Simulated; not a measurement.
**Cu2O with Ag replacing Cu: Gradients around a point defect**

Defect: Ag replacing Cu, neutral cell, 48 atoms; a supercell of Cu2O (cuprite type, Pn-3m) built from an entry of the Crystallography Open Database (COD), with the ions relaxed around the defect (PBE).

Space group R-3m:H (No. 166); a = 12.0491, c = 14.7571 Å, γ = 120.00°.

| site | Wyckoff | site symmetry | x | y | z |
| --- | --- | --- | --- | --- | --- |
| Ag | 3a | -3m | 0.0000 | 0.0000 | 0.0000 |
| Cu2 | 9d | .2/m | 0.8333 | 0.6667 | 0.1667 |
| Cu4 | 9e | .2/m | 0.6667 | 0.8333 | 0.3333 |
| Cu8 | 3b | -3m | 0.0000 | 0.0000 | 0.5000 |
| Cu9 | 18h | .m | 0.8318 | 0.9159 | 0.1753 |
| Cu10 | 18f | .2 | 0.6667 | 0.5825 | 0.3333 |
| Cu13 | 18h | .m | 0.1677 | 0.0838 | 0.3349 |
| Cu14 | 18g | .2 | 0.0000 | 0.7516 | 0.5000 |
| O33 | 6c | 3m | 0.0000 | 0.0000 | 0.8577 |
| O34 | 18h | .m | 0.8337 | 0.6674 | 0.0416 |
| O36 | 18h | .m | 0.6631 | 0.8316 | 0.2091 |
| O40 | 6c | 3m | 0.0000 | 0.0000 | 0.3754 |

One atom of each set is listed; the run and its k-mesh use a cell of 48 atoms with edges of 8.52, 8.52, 8.52 Å.

Method: Kohn–Sham DFT, PBE, plane waves and PAW, scalar-relativistic, 420 eV cutoff, Γ-centred 2×2×2 k-points, Fermi–Dirac smearing 0.01 eV.

C_Q = eQV_zz/h, which is 24.18 MHz for Q = 1 b and V_zz = 10²¹ V/m²; η = (V_xx − V_yy)/V_zz.

Moments used: Q(17O) = -25.58 mb; Q(63Cu) = -220.0 mb. A dash for C_Q marks nuclei without such a moment.

The last gradient column comes from a run on the pure host: its own cell of 6 atoms at the same lattice, PBE, 8×8×8 k-points, ions relaxed with PBE. Small differences can come from the two k-meshes. Its pressure is 3 GPa.

(1) List the sites by distance from the defect with their parameters.

## Answers

(1) The run is not spin-polarised.

```csv
site,atoms alike,distance (Å),V_zz (10²¹ V/m²),η,C_Q (MHz),V_zz (η) in the pure host
Ag,1,0.00,-13.61,0.00,–,Cu -5.30 (0.00)
O33,2,2.10,-0.57,0.00,0.353,0.00
Cu10,6,3.00,-5.36,0.09,28.5,-5.30 (0.00)
Cu9,6,3.13,-5.91,0.05,31.5,-5.30 (0.00)
O34,6,3.52,-0.081,0.64,0.050,0.00
Cu2,3,4.26,-5.51,0.02,29.3,-5.30 (0.00)
O36,6,4.68,-0.50,0.73,0.312,0.00
Cu13,6,5.21,-5.48,0.08,29.2,-5.30 (0.00)
Cu14,6,5.23,-5.79,0.01,30.8,-5.30 (0.00)
O40,2,5.54,-0.36,0.00,0.221,0.00
Cu4,3,6.02,-5.64,0.05,30.0,-5.30 (0.00)
Cu8,1,7.38,-5.63,0.00,29.9,-5.30 (0.00)
```

Against the pure host, among the host's own atoms, the gradient tensor moves most on Cu9 at 3.13 Å, by 1.01 along its most changed direction (V_zz from -5.30 to -5.91); on Cu8, the farthest listed (7.38 Å), it moves by 0.33.

The impurity has 2 O at 2.10 Å, angle 180°.

The defect repeats with the cell of 48 atoms, so it feels its images. Cu2, Cu13, Cu14, Cu4 and Cu8 lie about as near to a second image as to the first, so V_zz and η there (zeros too) aren't those beside a lone defect. The relaxation keeps the site symmetry -3m of the start, so the impurity can't leave its site, and an angle of 180° at it is imposed, not found; a start off the site could end lower. Semilocal functionals underestimate gradients at Cu(I) with two or three neighbours, in Cu₂O by a fifth to nearly a half. Without spin–orbit coupling (the program notes it for Ag) the gradients can shift by some per cent, and by up to a factor of two as the program warns. With a gap of 0.5 eV on this mesh, small gradients can still move by 0.1 × 10²¹ V/m² or more as the k-mesh gets denser.

Run times: of two timed runs behind this (inputs of 6 to 48 atoms), the shorter needed 25 s of wall time and the longer 2.9 min, on 1 to 4 threads of Arm Neoverse N1 or Arm Neoverse V1. Launch command of the longer: `dft run input.yaml --threads 4 --pin off --max-ram 8192MiB --backend cpu --events-out ev --progress --plain --runs-dir out`. The machines were shared with other jobs. The program was a development build.
